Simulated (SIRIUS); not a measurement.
Crystal: CeO2.

```
CELL_PARAMETERS angstrom
0.00000 2.70365 2.70365
2.70365 0.00000 2.70365
2.70365 2.70365 0.00000
ATOMIC_POSITIONS crystal
Ce 0.00000 0.00000 0.00000
O 0.75000 0.75000 0.75000
O 0.25000 0.25000 0.25000
```

Base run:

| Property | Result |
| --- | --- |
| Program | SIRIUS 7.12.0 |
| Functional | PBE |
| Potentials or basis | all-electron FP-LAPW |
| Cutoff | 276 eV |
| Basis | apw+lo standard |
| k mesh | 9 × 9 × 9 |
| Occupations | fermi-dirac, width 0.05 eV |
| Spin | collinear spin, ferromagnetic start |
| Starting moments | [1.0, 0.0, 0.0] μB |

Its results: band gap on the k mesh 2.08 eV, indirect (least direct gap 2.14 eV); net moment 0.00 μB per cell.

Question: The run is repeated on the same cell with these changes: potentials or basis from all-electron FP-LAPW to all-electron FP-LAPW (no relativity for the valence, core without relativity); valence relativity from iora to none. What comes out?

Answer: Band gap on the k mesh 1.40 eV, indirect (least direct gap 1.45 eV); net moment 0.00 μB per cell.

Caveats: the magnetic or orbital state may not be the lowest; spin-orbit coupling is left out, which moves the levels of the heavy elements; without U or exact exchange the f levels are misplaced, which can shift volumes; an odd mesh through Γ misses points on the zone boundary, where band edges often lie (some runs); relativity is left out for the valence states, which matters for the heavier elements (some runs); relativity is left out for the core states (some runs).

Wall-clock times with 3 atoms in the input: PBE single point, 3.9 min on 2 threads of Arm Neoverse V1; PBE band structure, 5.8 min on one thread of AMD EPYC 7R43 (Zen 3). Each time covers all that its run computed. The hosts were shared, so the times are rough.
